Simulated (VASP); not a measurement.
The system is CdTe.

```xyz
4
Lattice="4.6333 0.0000 0.0000 -2.3166 4.0125 0.0000 0.0000 0.0000 7.6024" Properties=species:S:1:pos:R:3 pbc="T T T"
Te    2.3166    1.3375    6.6494
Te    0.0000    2.6750    2.8481
Cd    2.3166    1.3375    3.8040
Cd    0.0000    2.6750    0.0028
```

Measurements of this composition are mostly on another form, of space group No. 216.

Base run:

* Program: VASP 6.6.1
* Functional: PBEsol
* Potentials or basis: VASP PAW PBE potentials, release 64 (Te, Cd)
* Cutoff: 520 eV
* k mesh: 8 × 8 × 4
* Occupations: gaussian, width 0.02 eV
* Spin: no spin polarisation

Its results: band gap on the k mesh 0.59 eV, direct.

Task: The run is repeated on the same cell with these changes: functional from PBEsol to TB-mBJ. What comes out?

Result: Band gap on the k mesh 1.75 eV, direct.

Caveats: spin-orbit coupling is left out, which moves the levels of the heavy elements.

Wall-clock times with 4 atoms in the input: PBEsol band structure, 6 min; TB-mBJ band structure, 15 min. They ran on one MPI rank of AMD EPYC 7R13 (Zen 3). Launch command: `mpirun -np 1 vasp_std > vasp.out`. Each time covers all that its run computed. The hosts were shared with other jobs.
